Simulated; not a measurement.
# Si7Ge: tests of the settings

An exercise on one series of results from a longer session: the logs are not shown, and one member is left open.

Computed with an electronic-structure code (DFT PBE, scalar-relativistic, plane waves, PAW for the base; runs at other levels say so in their headings and inputs, unless a step's input says otherwise).

## The starting structure

The structure is cubic, space group P-43m (No. 215). The conventional cell has a = 5.465 Å, b = 5.465 Å, c = 5.465 Å, α = 90.00°, β = 90.00°, γ = 90.00°. Si (site symmetry 3m) is surrounded by 3 Si at 2.36 Å and 1 Ge at 2.39 Å. Around Si (site symmetry -42m) lie 4 Si at 2.36 Å. Around Ge (site symmetry -43m) lie 4 Si at 2.39 Å.

Structure file:

```
CELL_PARAMETERS angstrom
5.46540 0.00000 0.00000
0.00000 5.46540 0.00000
0.00000 0.00000 5.46540
ATOMIC_POSITIONS crystal
Si 0.25262 0.25262 0.25262
Si 0.00000 0.50000 0.50000
Si 0.50000 0.50000 0.00000
Si 0.50000 0.00000 0.50000
Si 0.74738 0.25262 0.74738
Si 0.74738 0.74738 0.25262
Si 0.25262 0.74738 0.74738
Ge 0.00000 0.00000 0.00000
```

The structure comes from the Materials Project (structure only); it is used as listed.

The first run:

Input file input.yaml:

```yaml
crystal:
  lattice:
    - [5.46539507, 0.0, 0.0]
    - [0.0, 5.46539507, 0.0]
    - [0.0, 0.0, 5.46539507]
  atoms:
    - { symbol: Si, position: [0.25261521, 0.25261521, 0.25261521] }
    - { symbol: Si, position: [0.0, 0.5, 0.5] }
    - { symbol: Si, position: [0.5, 0.5, 0.0] }
    - { symbol: Si, position: [0.5, 0.0, 0.5] }
    - { symbol: Si, position: [0.74738479, 0.25261521, 0.74738479] }
    - { symbol: Si, position: [0.74738479, 0.74738479, 0.25261521] }
    - { symbol: Si, position: [0.25261521, 0.74738479, 0.74738479] }
    - { symbol: Ge, position: [0.0, 0.0, 0.0] }
basis:
  ecutwfc: 420
kpoints:
  mp_grid: { grid: [4, 4, 4] }
hamiltonian:
  xc: pbe
scf:
  occupations: { method: gaussian, width: 0.1 }
output:
  forces: true
  stress: true
  eigenvalues: true
```

On the command line:

```
$ dft run input.yaml --threads 2 --pin off --max-ram 5120MiB --backend cpu --events-out ev --progress --plain --runs-dir out
```

Steps of the session up to this table: Probe: one point at the start; Base run on a denser mesh; Relaxing with functional LDA; Relaxing with functional PBEsol; Relaxing with functional PBE; Relaxation, functional: r2SCAN.

One table of the session follows, with a row left open; its other results are not shown here.

```
functional  a (Å)  volume (Å³/atom)  gap on the mesh (eV)
       LDA  5.425             19.96                  0.26
    PBEsol  5.459             20.34                  0.28
       PBE  5.501             20.80                  0.42
    r2SCAN      ?                 ?                     ?
```

Q: Estimate the row for r2SCAN from the others.

**Answer.** a (Å): 5.468; volume (Å³/atom): 20.44; gap on the mesh (eV): 0.59. In the column «a (Å)» it lies between PBEsol (5.459) and PBE (5.501).

Times: CPU seconds on a shared machine, a rough guide.
